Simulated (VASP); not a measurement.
Write an ASE script for VASP 6.6.1 that does the following.

* Task: single point
* Functional: PBEsol
* Dispersion: D4
* Potentials or basis: VASP PAW PBE potentials, release 64 (Nb_pv, K_pv, O)
* Cutoff: 500 eV
* k mesh: 7 × 7 × 7
* Occupations: gaussian, width 0.01 eV
* Spin: no spin polarisation
* Hubbard terms: Nb d U = 8 eV
* Further INCAR settings: ALGO = Normal; EDIFF = 1.00e-06

The system is KNbO3.

```xyz
5
Lattice="4.0292 0.0000 0.0000 0.0000 4.0292 0.0000 0.0000 0.0000 4.0292" Properties=species:S:1:pos:R:3 pbc="T T T"
Nb    2.0146    2.0146    2.0146
K     0.0000    0.0000    0.0000
O     2.0146    2.0146    0.0000
O     2.0146    0.0000    2.0146
O     0.0000    2.0146    2.0146
```

Measurements of this composition are mostly on another form, of space group No. 38.

One way to write it, as run:

run.py

```python
from ase import Atoms
from ase.calculators.vasp import Vasp
from ase.dft.bandgap import bandgap

atoms = Atoms(
    ['Nb', 'K', 'O', 'O', 'O'],
    cell=[[4.02918278, 0.0, 0.0], [0.0, 4.02918278, 0.0], [0.0, 0.0, 4.02918278]],
    scaled_positions=[[0.5, 0.5, 0.5], [0.0, 0.0, 0.0], [0.5, 0.5, 0.0], [0.5, 0.0, 0.5], [0.0, 0.5, 0.5]],
    pbc=True,
)
calc = Vasp(
    directory='calc',
    xc='pbesol',
    pp='PBE',
    setups='minimal',
    prec='Accurate',
    encut=500,
    ediff=1e-06,
    ismear=0,
    sigma=0.01,
    lreal=False,
    lasph=True,
    nelm=100,
    algo='Normal',
    isif=2,
    lwave=False,
    lcharg=False,
    lmaxmix=4,
    ldautype=2,
    ldauprint=1,
    ivdw=13,
    ldau_luj={'Nb': {'L': 2, 'U': 8, 'J': 0}},
    kpts=[7, 7, 7],
    gamma=True,
)
atoms.calc = calc

print('energy (eV):', atoms.get_potential_energy())
print('free energy (eV):', atoms.get_potential_energy(force_consistent=True))
print('forces (eV/A):')
print(atoms.get_forces())
print('stress (eV/A^3, Voigt):', atoms.get_stress())
print('Fermi level (eV):', calc.get_fermi_level())
gap, top, bottom = bandgap(calc)
print('band gap (eV):', gap, 'from (spin, k, band)', top, 'to', bottom)
```

Potentials or basis: VASP PAW PBE potentials, release 64 (Nb_pv, K_pv, O).

Launch:

```sh
$ python run.py
```

Results of the run:

| Quantity | Value |
| --- | --- |
| Pressure | 6.1 GPa |
| Band gap on the k mesh | 2.52 eV, indirect (least direct gap 3.15 eV) |
| Dispersion energy per atom | -0.095 eV |

Caveat: the PAW data sets were made with another functional, which shifts forces and pressure a little; an odd mesh through Γ misses points on the zone boundary, where band edges often lie.

Wall time 21 s on 1 thread of AMD EPYC 9R45 (Zen 5) (shared host), peak memory 0.15 GiB.
